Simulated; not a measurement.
# CaSi2: stress in a strained cell

CaSi2 is deformed so: zz strain of +1 %. What stress and forces result, by LAPW, PAW and all-electron datasets made for the crystal?

Computed with an electronic-structure code (DFT LDA, scalar-relativistic, unless a step's input says otherwise).

**1. Starting point**

Symmetry: P-3m1, No. 164, trigonal system. The conventional cell has a = 3.850 Å, b = 3.850 Å, c = 5.200 Å, α = 90.00°, β = 90.00°, γ = 120.00°. Ca (site symmetry -3m) is surrounded by 6 Si at 3.04 Å. Around Si (site symmetry 3m) lie 3 Si at 2.45 Å and 3 Ca at 3.04 Å.

As a file:

```
Ca Si
1.0
     3.85000    0.00000    0.00000
    -1.92500    3.33420    0.00000
     0.00000    0.00000    5.20000
Ca Si
1 2
Direct
  0.00000 0.00000 0.00000
  0.33333 0.66667 0.40000
  0.66667 0.33333 0.60000
```

Atoms are numbered in the order of the input: Ca1, Si2, Si3.

**2. The deformed structure**

Space group P-3m1 before, P-3m1 after.

**3. All-electron LAPW**

Input file input.yaml:

```yaml
crystal:
  lattice:
    - [3.8500009506, 0.0, 0.0]
    - [-1.9250004753, 3.3341986279, 0.0]
    - [0.0, 0.0, 5.252]
  atoms:
    - { symbol: Ca, position: [0.0, 0.0, 0.0] }
    - { symbol: Si, position: [0.3333333333, 0.6666666667, 0.4] }
    - { symbol: Si, position: [0.6666666667, 0.3333333333, 0.6] }
kpoints:
  mp_grid: { grid: [11, 11, 7] }
  band_path:
    path:
      - [0.0, 0.0, 0.0]
      - [0.5, 0.0, 0.0]
      - [0.3333333333, 0.3333333333, 0.0]
      - [0.0, 0.0, 0.0]
      - [0.0, 0.0, 0.5]
      - [0.5, 0.0, 0.5]
      - [0.3333333333, 0.3333333333, 0.5]
      - [0.0, 0.0, 0.5]
      - [0.5, 0.0, 0.5]
    npoints: 5
scf:
  occupations: { method: fermi_dirac, width: 0.08 }
hamiltonian:
  xc: lda
  pseudopotentials: { kind: all_electron, lapw: { basis_error: 0.0005 } }
output:
  forces: true
  stress: true
  eigenvalues: true
```

Command:

```
$ dft run input.yaml --threads 1 --pin off --max-ram 4096MiB --backend cpu --events-out ev --progress --plain --runs-dir out
```

Standard output, shortened:

```text
LAPW: plane waves up to 7.477 Å⁻¹, error target 5.0e-4 eV per atom; small_component_spin mean_spin; Si in spheres of 1.229 Å, 12 of its electrons in bands, Dirac shells []; Ca in spheres of 1.377 Å, 16 of its electrons in bands, Dirac shells []
[...]
Pseudopotentials: kind: all_electron
Pseudopotential: Ca, LAPW, valence charge 16, Koelling and Harmon's equation, gaussian nucleus
Pseudopotential: Si, LAPW, valence charge 12, Koelling and Harmon's equation, gaussian nucleus
Functional definition: SPW92
[...]
Crystal: 3 atoms, lattice volume = 67.418 Å³
Basis set: ecut = 212.9907591560812 eV, 487 PW (Γ), exchange–correlation at level 2
Bands: 24, of which v1, the nominal top of the filled ones, is band 20 counted from 1 (19 counted from 0)
Symmetry: 12 space group operations
Space group: P-3m1 (ITA 164), of the structure as read, at distance tolerance 4.1e-5 Å
k-points: 94 of 847
[...]
SCF iter   1: F=—  HF=-34201.927012 eV  |F-HF|=—  |Δ(HF+E_count)|=         —  Δρ=2.40e-2  dr2=5.96e-1  ethr=1.49e-3  ⟨swp⟩=2.0  Hψ=14986  notcnv=0
[...]
the basis was enlarged: its passes take 113.7 KiB over the memory plan, 1 of 1 planned eigensolver slots
[...]
SCF iter   9: F=-34201.786240 eV  HF=-34201.786240 eV  |F-HF|=7.04e-9  |Δ(HF+E_count)|=   6.89e-8  Δρ=2.71e-6  dr2=6.22e-9  ethr=1.07e-9  ⟨swp⟩=3.0  Hψ=6965  notcnv=0
[...]
NSCF: frozen V_eff on 41 k-points
SCF converged after 9 iterations
Free energy (F): -34201.786240 eV
[...]
E sigma→0 (E₀):  -34201.782465 eV
Entropy (-TS):   -0.007550 eV (-2.517 meV/atom)
Fermi energy:    8.412273 eV
[...]
--- Forces (eV/Å), atoms counted from 1 ---
  atom   1  Ca    -0.00000000     0.00000000     0.00000000
  atom   2  Si    -0.00000000    -0.00000000     0.85741338
  atom   3  Si     0.00000000     0.00000000    -0.85741338
[...]
--- Stress (GPa, compression-positive) ---
       -3.645863      -0.000000       0.000000
       -0.000000      -3.645863       0.000000
        0.000000       0.000000      -8.015469
  P = ⅓ Tr σ = -5.1024 GPa (-51.024 kbar)
--- Band table (eV; the first three rows and the last of 94) ---
  k-point 0: bands = ["-320.3235", "-320.3182", "-320.3182", "-125.0406", "-125.0374", "-81.8940", "-81.8940", "-81.8843", "-81.8843", "-81.8723", "-81.8692", "-32.8581", "-14.1880", "-14.0391", "-14.0391", "-2.9225", "3.6847", "5.6835", "7.3793", "7.3793", "10.1565", "10.7991", [...]
[...]
```

Wall time 29 s (1 thread of Arm Neoverse V1, shared host); peak memory 0.44 GiB.

This run gives: pressure -5.10 GPa; no gap; largest force 0.857 eV/Å.

**4. PAW on the default files**

Input file input.yaml:

```yaml
crystal:
  lattice:
    - [3.8500009506, 0.0, 0.0]
    - [-1.9250004753, 3.3341986279, 0.0]
    - [0.0, 0.0, 5.252]
  atoms:
    - { symbol: Ca, position: [0.0, 0.0, 0.0] }
    - { symbol: Si, position: [0.3333333333, 0.6666666667, 0.4] }
    - { symbol: Si, position: [0.6666666667, 0.3333333333, 0.6] }
kpoints:
  mp_grid: { grid: [11, 11, 7] }
scf:
  occupations: { method: fermi_dirac, width: 0.08 }
hamiltonian:
  xc: lda
  pseudopotentials: { kind: paw }
output:
  forces: true
  stress: true
  eigenvalues: true
  efg: { contact_densities: true }
```

Command:

```
$ dft run input.yaml --threads 1 --pin off --max-ram 4096MiB --backend cpu --events-out ev --progress --plain --runs-dir out
```

Standard output:

```text
Engine: dft
Pseudopotentials: kind: paw
Pseudopotential: Ca, paw, valence charge 10, recommended cutoff 420 eV (normal)
Pseudopotential: Si, paw, valence charge 4, recommended cutoff 420 eV (normal)
[... 1 set-up line as earlier in the session ...]
  exchange = slater_x
  correlation = pw_c
Crystal: 3 atoms, lattice volume = 67.418 Å³
Basis set: ecut = 420 eV, 1301 PW (Γ)
Bands: 13, of which v1, the nominal top of the filled ones, is band 9 counted from 1 (8 counted from 0)
[... 2 set-up lines as earlier in the session ...]
k-points: 94 of 847
Non-local potential: Ca, projectors of the file, l = 0: 3, l = 1: 2, l = 2: 2
Non-local potential: Si, projectors of the file, l = 0: 2, l = 1: 2, l = 2: 2
PAW form: soft (Blöchl's): semilocal exchange-correlation on the pseudo side does not see the compensation charge
PAW frozen core: Ca, regenerated for the run's functional, and the local potential with it (the file was generated under x = pbe(κ = 0.804, μ = 0.2195149727645171), c = pbe(β = 0.06672455060314922))
PAW frozen core: Si, regenerated for the run's functional, and the local potential with it (the file was generated under x = pbe(κ = 0.804, μ = 0.2195149727645171), c = pbe(β = 0.06672455060314922))
PAW one-centre angular grid: Ca, 110 points (default); XC on 64 Gauss nodes
PAW one-centre angular grid: Si, 110 points (default); XC on 64 Gauss nodes
Initial density: superposition of atomic densities (neutral atoms: chi_scale 0, normalization atom), corrected by the library's trained network
Initial wavefunctions: pseudopotential atomic-orbital guess
Functional: x = slater, c = lda
SCF iter   1: F=—  HF=-2991.014750 eV  |F-HF|=—  |Δ(HF+E_count)|=         —  Δρ=5.85e-3  dr2=1.83e-2  ethr=1.77e-3  ⟨swp⟩=7.3  Hψ=8989  notcnv=0
preconditioner: auto → none  [metal: Δε(μ)=0.082 eV  Ē_g=6.430 eV  σ=0.080 eV  W_gap=0.25  n_scr=8 (ndim 8)  ℏωp=14.3 eV  f_vac=0.000  D(μ)=0.35/eV (n_scr^D=0)  sad-step TF]
SCF iter   2: F=—  HF=-2991.012846 eV  |F-HF|=—  |Δ(HF+E_count)|=   1.90e-3  Δρ=3.53e-3  dr2=8.06e-3  ethr=1.01e-4  ⟨swp⟩=1.0  Hψ=1977  notcnv=0
SCF iter   3: F=—  HF=-2991.012875 eV  |F-HF|=—  |Δ(HF+E_count)|=   2.90e-5  Δρ=1.30e-3  dr2=4.72e-3  ethr=4.48e-5  ⟨swp⟩=2.0  Hψ=1929  notcnv=0
SCF iter   4: F=—  HF=-2991.011465 eV  |F-HF|=—  |Δ(HF+E_count)|=   1.41e-3  Δρ=2.53e-4  dr2=9.84e-5  ethr=2.62e-5  ⟨swp⟩=2.0  Hψ=1539  notcnv=0
SCF iter   5: F=—  HF=-2991.011450 eV  |F-HF|=—  |Δ(HF+E_count)|=   1.47e-5  Δρ=8.83e-5  dr2=1.98e-5  ethr=5.47e-7  ⟨swp⟩=2.6  Hψ=1949  notcnv=0
SCF iter   6: F=—  HF=-2991.011445 eV  |F-HF|=—  |Δ(HF+E_count)|=   5.16e-6  Δρ=2.96e-5  dr2=2.36e-6  ethr=1.10e-7  ⟨swp⟩=2.0  Hψ=1468  notcnv=0
SCF iter   7: F=-2991.011444 eV  HF=-2991.011445 eV  |F-HF|=8.25e-8  |Δ(HF+E_count)|=   7.12e-7  Δρ=5.54e-6  dr2=9.11e-8  ethr=5.56e-10  ⟨swp⟩=3.6  Hψ=5098  notcnv=0
SCF 1 converged in 7 iterations: F = -2991.011444 eV  dr2 = 9.11e-8
SCF converged after 7 iterations
Free energy (F): -2991.011444 eV
Harris-Foulkes:  -2991.011445 eV  (|F-HF|=8.25e-8)
Internal energy: -2991.003862 eV  (E = F + TS)
E sigma→0 (E₀):  -2991.007653 eV
Entropy (-TS):   -0.007583 eV (-2.528 meV/atom)
Fermi energy:    7.495307 eV
--- Per-component energies (eV) ---
  E_band       = -130.729368
  E_kinetic    = 356.389277
  E_local      = -829.663731  (includes V_loc(G=0)·N_el)
  E_nonlocal   = 120.526076
  E_hartree    = 278.453878
  E_xc         = -244.381920
  E_vxc        = -263.669908  (∫ρ·V_xc dr)
  E_paw        = -1788.009405  (= ΣΔE_a)
  E_vpaw       = -71.213820  (= ΣTr[D̂ρ^β])
  E_aug_tail   = 0.000007  (compensation charges beyond the density's cutoff)
  E_ewald      = -884.769871
  E_core_change = 0.451827  (= ΣΔE_core)
  E_smearing   = -0.007583  (= −TS)
  E_closure    = 0.000000  (closes the sum)
  Σ components = -2991.011444   (vs F -2991.011444, Δ=0.00e0)
--- Forces (eV/Å), atoms counted from 1 ---
  atom   1  Ca     0.00000000     0.00000000     0.00000000
  atom   2  Si     0.00000000     0.00000000     0.85475996
  atom   3  Si     0.00000000    -0.00000000    -0.85475996
  max |Σ_I F_I| component: 1.11e-16 eV/Å
--- Stress (GPa, compression-positive) ---
       -3.636519      -0.000000      -0.000000
       -0.000000      -3.636519       0.000000
       -0.000000       0.000000      -7.980892
  P = ⅓ Tr σ = -5.0846 GPa (-50.846 kbar)
--- PAW observables at the nuclei: V_zz in 10²¹ V/m², potentials from the cell's mean, atoms counted from 1 ---
  atom   1  Ca V_zz =    +0.832686   η = 0.0000   by run symmetry: allowed
            electrostatic potential = -2213.191284 V   contact ρ = 40969.715463 e/Å³
  atom   2  Si V_zz =    -1.015217   η = 0.0000   by run symmetry: allowed
            electrostatic potential = -1359.180222 V   contact ρ = 12694.817055 e/Å³
  atom   3  Si V_zz =    -1.015217   η = 0.0000   by run symmetry: allowed
            electrostatic potential = -1359.180222 V   contact ρ = 12694.817055 e/Å³
--- Band table (eV; the first three rows and the last of 94) ---
  k-point 0: bands = ["-33.7811", "-15.1148", "-14.9651", "-14.9651", "-3.8407", "2.7723", "4.7676", "6.4626", "6.4626", "9.2336", "9.8814", "9.8814", "10.2019"]
  k-point 1: bands = ["-33.7811", "-15.1165", "-14.9650", "-14.9650", "-3.7930", "2.3027", "5.4002", "6.5122", "6.5122", "9.2503", "9.3820", "9.3820", "10.1679"]
  k-point 2: bands = ["-33.7811", "-15.1203", "-14.9649", "-14.9649", "-3.6789", "1.6102", "6.5900", "6.6391", "6.6391", "8.8526", "8.8526", "9.2922", "9.8583"]
  k-point 93: bands = ["-33.7668", "-15.0891", "-15.0790", "-15.0505", "-0.7852", "-0.1401", "3.0369", "4.5944", "4.9291", "7.7803", "9.5408", "9.7603", "10.9127"]
```

It took 5.6 s on 1 thread of Arm Neoverse V1, shared host; peak memory 0.37 GiB.

In short: pressure -5.08 GPa; no gap; largest force 0.855 eV/Å; Vzz Ca1 0.83 (η = 0.00), Si2 -1.02 (η = 0.00) (10²¹ V/m²).

**5. All-electron PAW on datasets made for the crystal**

Edit input.yaml of step 4 so:

```diff
@@ -15,3 +15,3 @@
   xc: lda
-  pseudopotentials: { kind: paw }
+  pseudopotentials: { kind: all_electron, datasets: crystal }
 output:
```

Command:

```
$ dft run input.yaml --threads 1 --pin off --max-ram 4096MiB --backend cpu --events-out ev --progress --plain --runs-dir out
```

Standard output:

```text
hamiltonian.pseudopotentials.datasets: crystal makes datasets for this crystal and solves the spheres of its atoms anew in each pass: cutoff 220.0 eV, the density's 880.0 eV; for an error of 0.50 meV an atom under PBE, 1.5 meV for the cell; an energy difference from a run of another recipe may be off by several times the error for the cell, under r2SCAN by more, where some 0.1 meV an atom stays at smaller errors; Si in spheres of 1.228 Å, 4 of its electrons in bands; Ca in spheres of 1.376 Å, 10 of its electrons in bands
band count auto-derived: 14 (N_el = 18.0; filled up to band 9; 13 by the electrons, moments and atoms)
[... 2 set-up lines as earlier in the session ...]
Pseudopotential: Ca, paw, valence charge 10, recommended cutoff 220 eV (normal), Koelling and Harmon's equation, gaussian nucleus
Pseudopotential: Si, paw, valence charge 4, recommended cutoff 220 eV (normal), Koelling and Harmon's equation, gaussian nucleus
[... 3 set-up lines as earlier in the session ...]
Crystal: 3 atoms, lattice volume = 67.418 Å³
Basis set: ecut = 220 eV, 493 PW (Γ)
Bands: 14, of which v1, the nominal top of the filled ones, is band 9 counted from 1 (8 counted from 0)
[... 2 set-up lines as earlier in the session ...]
k-points: 94 of 847
Non-local potential: Ca, projectors of the file, l = 0: 2, l = 1: 2, l = 2: 2
Non-local potential: Si, projectors of the file, l = 0: 1, l = 1: 1
[... 1 set-up line as earlier in the session ...]
PAW one-centre angular grid: Ca, 110 points (default); XC on its mesh's 1969 points in the sphere
PAW one-centre angular grid: Si, 110 points (default); XC on its mesh's 1963 points in the sphere
Initial density: superposition of atomic densities (neutral atoms: chi_scale 0, normalization atom)
[... 2 set-up lines as earlier in the session ...]
iter 1 solved again at ethr=3.24e-3 eV; its pass at ethr=1.00e-1 eV (dr2=5.83e-1 eV) is discarded
SCF iter   1: F=—  HF=-34201.889585 eV  |F-HF|=—  |Δ(HF+E_count)|=         —  Δρ=2.64e-2  dr2=6.21e-1  ethr=3.24e-3  ⟨swp⟩=4.2  Hψ=8514  notcnv=0
preconditioner: auto → none  [metal: Δε(μ)=0.014 eV  Ē_g=7.108 eV  σ=0.080 eV  W_gap=0.04  n_scr=8 (ndim 8)  ℏωp=14.3 eV  f_vac=0.004  D(μ)=0.30/eV (n_scr^D=0)  sad-step TF]
SCF iter   2: F=—  HF=-34201.823415 eV  |F-HF|=—  |Δ(HF+E_count)|=   6.62e-2  Δρ=1.63e-2  dr2=2.41e-1  ethr=3.24e-3  ⟨swp⟩=2.0  Hψ=2636  notcnv=0  defer=1
iter 3 solved again at ethr=1.10e-4 eV; its pass at ethr=1.34e-3 eV (dr2=1.98e-2 eV) is discarded
SCF iter   3: F=—  HF=-34201.792320 eV  |F-HF|=—  |Δ(HF+E_count)|=   3.11e-2  Δρ=3.32e-3  dr2=2.10e-2  ethr=1.10e-4  ⟨swp⟩=2.4  Hψ=6912  notcnv=0  defer=30
SCF iter   4: F=—  HF=-34201.790671 eV  |F-HF|=—  |Δ(HF+E_count)|=   1.65e-3  Δρ=2.26e-3  dr2=1.43e-2  ethr=1.10e-4  ⟨swp⟩=4.2  Hψ=3791  notcnv=0  defer=6
SCF iter   5: F=—  HF=-34201.787659 eV  |F-HF|=—  |Δ(HF+E_count)|=   3.01e-3  Δρ=1.11e-3  dr2=3.68e-3  ethr=7.93e-5  ⟨swp⟩=2.1  Hψ=2461  notcnv=0  defer=5
SCF iter   6: F=—  HF=-34201.786977 eV  |F-HF|=—  |Δ(HF+E_count)|=   6.82e-4  Δρ=4.57e-4  dr2=5.64e-4  ethr=2.04e-5  ⟨swp⟩=3.2  Hψ=3377  notcnv=0  defer=4
SCF iter   7: F=—  HF=-34201.786845 eV  |F-HF|=—  |Δ(HF+E_count)|=   1.32e-4  Δρ=1.34e-4  dr2=5.44e-5  ethr=3.13e-6  ⟨swp⟩=3.3  Hψ=2544  notcnv=0  defer=2
SCF iter   8: F=—  HF=-34201.786835 eV  |F-HF|=—  |Δ(HF+E_count)|=   1.06e-5  Δρ=2.31e-5  dr2=1.59e-6  ethr=3.02e-7  ⟨swp⟩=3.7  Hψ=2711  notcnv=0  defer=1
SCF iter   9: F=-34201.786835 eV  HF=-34201.786835 eV  |F-HF|=4.07e-9  |Δ(HF+E_count)|=   1.08e-7  Δρ=3.38e-6  dr2=7.76e-9  ethr=8.83e-9  ⟨swp⟩=4.0  Hψ=2880  notcnv=0
SCF 1 converged in 9 iterations: F = -34201.786838 eV  dr2 = 7.76e-9
  Residual-converged pass: ⟨swp⟩=5.1  Hψ=4058  notcnv=0  max |occ|·‖R‖ = 6.4e-6 eV (tolerance 6.5e-6 eV)  dr2=6.21e-9  dr2_onsite=4.45e-9  max |Δocc| = 6.1e-8
SCF converged after 9 iterations
Free energy (F): -34201.786838 eV
Harris-Foulkes:  -34201.786838 eV  (|F-HF|=4.07e-9)
Internal energy: -34201.779287 eV  (E = F + TS)
E sigma→0 (E₀):  -34201.783063 eV
Entropy (-TS):   -0.007550 eV (-2.517 meV/atom)
Past the cutoff: the bands carry plane waves up to 1.75 times it, of which those up to 1.5 times it add -0.000110 eV an atom, each by itself; the spheres take 0.000099 eV an atom off the energy for waves past 1.75 times it
By the cutoff:   a pressure is off by up to 0.005 GPa (1.2 times the spheres' own share and the shells' term, over an atom's volume, and 0.004 GPa: a bound that held against runs at twice the plane waves)
Past the cutoffs: a stress includes 0.0011 GPa for waves and charges beyond them, in addition to the slope of what the spheres take
In the spheres:  the bands' charges fall short by 3.3e-7 e at most (sound up to 1e-3)
Fermi energy:    8.412242 eV
--- Per-component energies (eV) ---
  The terms above E_closure are by the made datasets' own strengths, without shells solved beside the bands.
--- Forces (eV/Å), atoms counted from 1 ---
  atom   1  Ca    -0.00000000    -0.00000000     0.00000000
  atom   2  Si     0.00000000     0.00000000     0.85737239
  atom   3  Si     0.00000000    -0.00000000    -0.85737239
  max |Σ_I F_I| component: 4.63e-18 eV/Å
--- Stress (GPa, compression-positive) ---
       -3.647732      -0.000000       0.000000
       -0.000000      -3.647732       0.000000
       -0.000000       0.000000      -8.017679
  P = ⅓ Tr σ = -5.1044 GPa (-51.044 kbar)
--- PAW observables at the nuclei: V_zz in 10²¹ V/m², potentials from the cell's mean, atoms counted from 1 ---
  atom   1  Ca V_zz =    +0.839785   η = 0.0000   by run symmetry: allowed
            electrostatic potential = -2210.148458 V   contact ρ = 41013.315003 e/Å³
  atom   2  Si V_zz =    -1.044266   η = 0.0000   by run symmetry: allowed
            electrostatic potential = -1355.970747 V   contact ρ = 12703.619283 e/Å³
  atom   3  Si V_zz =    -1.044266   η = 0.0000   by run symmetry: allowed
            electrostatic potential = -1355.970747 V   contact ρ = 12703.619283 e/Å³
--- Band table (eV; the first three rows and the last of 94) ---
  k-point 0: bands = ["-32.8581", "-14.1880", "-14.0392", "-14.0392", "-2.9225", "3.6848", "5.6835", "7.3793", "7.3793", "10.1565", "10.7991", "10.7991"]
  k-point 1: bands = ["-32.8581", "-14.1897", "-14.0391", "-14.0391", "-2.8747", "3.2157", "6.3154", "7.4290", "7.4290", "10.1730", "10.2991", "10.2991"]
  k-point 2: bands = ["-32.8581", "-14.1935", "-14.0390", "-14.0390", "-2.7604", "2.5235", "7.5047", "7.5561", "7.5561", "9.7690", "9.7690", "10.2148"]
  k-point 93: bands = ["-32.8438", "-14.1622", "-14.1533", "-14.1248", "0.1324", "0.7773", "3.9542", "5.5087", "5.8431", "8.6968", "10.4581", "10.6778"]
```

Run time: 9.4 s. Hardware: 1 thread of Arm Neoverse V1, shared host; peak memory 0.42 GiB.

This run gives: pressure -5.10 GPa; no gap; largest force 0.857 eV/Å; Vzz Ca1 0.84 (η = 0.00), Si2 -1.04 (η = 0.00) (10²¹ V/m²).

**6. Stress and forces compared**

Stress (GPa, compression positive):

| method | xx | yy | zz | yz | xz | xy |
| --- | --- | --- | --- | --- | --- | --- |
| LAPW | -3.65 | -3.65 | -8.02 | 0.00 | 0.00 | 0.00 |
| PAW | -3.64 | -3.64 | -7.98 | 0.00 | 0.00 | 0.00 |
| crystal datasets | -3.65 | -3.65 | -8.02 | 0.00 | 0.00 | 0.00 |

Forces (eV/Å):

| atom | LAPW x | LAPW y | LAPW z | PAW x | PAW y | PAW z | crystal datasets x | crystal datasets y | crystal datasets z |
| --- | --- | --- | --- | --- | --- | --- | --- | --- | --- |
| Ca1 | 0.000 | 0.000 | 0.000 | 0.000 | 0.000 | 0.000 | 0.000 | 0.000 | 0.000 |
| Si2 | 0.000 | 0.000 | 0.857 | 0.000 | 0.000 | 0.855 | 0.000 | 0.000 | 0.857 |
| Si3 | 0.000 | 0.000 | -0.857 | 0.000 | 0.000 | -0.855 | 0.000 | 0.000 | -0.857 |

| method | pressure (GPa) | largest force (eV/Å) | Vzz Ca1 (10²¹ V/m²) | Vzz Si2 (10²¹ V/m²) | SCF cycles, by the record's count |
| --- | --- | --- | --- | --- | --- |
| LAPW | -5.10 | 0.857 | – | – | 9 |
| PAW | -5.08 | 0.855 | 0.83 | -1.02 | 7 |
| crystal datasets | -5.10 | 0.857 | 0.84 | -1.04 | 9 |

**7. Summary of results**

| quantity | value |
| --- | --- |
| pressure | LAPW -5.10, PAW -5.08, crystal datasets -5.10 GPa |
| largest shear or deviatoric stress (LAPW) | 2.91 GPa |

In words: The largest part of the stress beyond the pressure is 2.91 GPa in size, in the zz component; the atoms are carried along and not relaxed. No run of the undeformed cell stands beside it, so pressure and stress hold what the given cell had before the change, as far as its symmetry allows. PAW: stress within 0.04 GPa of LAPW, forces within 3 meV/Å. Crystal datasets: stress within 0.01 GPa of LAPW, forces within 1 meV/Å.
